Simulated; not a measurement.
NbAgO3:

```xyz
5
Lattice="4.0240 0.0000 0.0000 0.0000 4.0240 0.0000 0.0000 0.0000 4.0240" Properties=species:S:1:pos:R:3 pbc="T T T"
Ag    2.0120    2.0120    2.0120
Nb    0.0000    0.0000    0.0000
O     0.0000    0.0000    2.0120
O     0.0000    2.0120    0.0000
O     2.0120    0.0000    0.0000
```

The cell comes from a database or a generator and needn't be the stable form of this composition.

Base run:

- Program: an electronic-structure code
- Functional: PBEsol
- Potentials or basis: all-electron LAPW, scalar-relativistic
- Cutoff: 357 eV (chosen from the basis error)
- Basis error allowed: 0.002 eV/atom
- k mesh: 7 × 7 × 7
- Occupations: fermi-dirac, width 0.05 eV
- Spin: no spin polarisation

Its results: band gap on the k mesh 1.40 eV, indirect (least direct gap 1.58 eV); pressure -10.3 GPa.

Problem. The run is repeated on the same cell with these changes: functional from PBEsol to LDA. What comes out?

Solution. Band gap on the k mesh 1.39 eV, indirect (least direct gap 1.56 eV); pressure -15.0 GPa.

LDA binds more tightly than PBEsol, so the same cell stands under less pressure.

A k mesh can miss the band edges.

Wall-clock times with 5 atoms in the input: PBEsol band structure, 57 s; LDA band structure, 57 s. They ran on 4 threads of AMD EPYC (Zen 3). Each time covers all that its run computed. The hosts were shared, so the times are rough. The program was a development build.
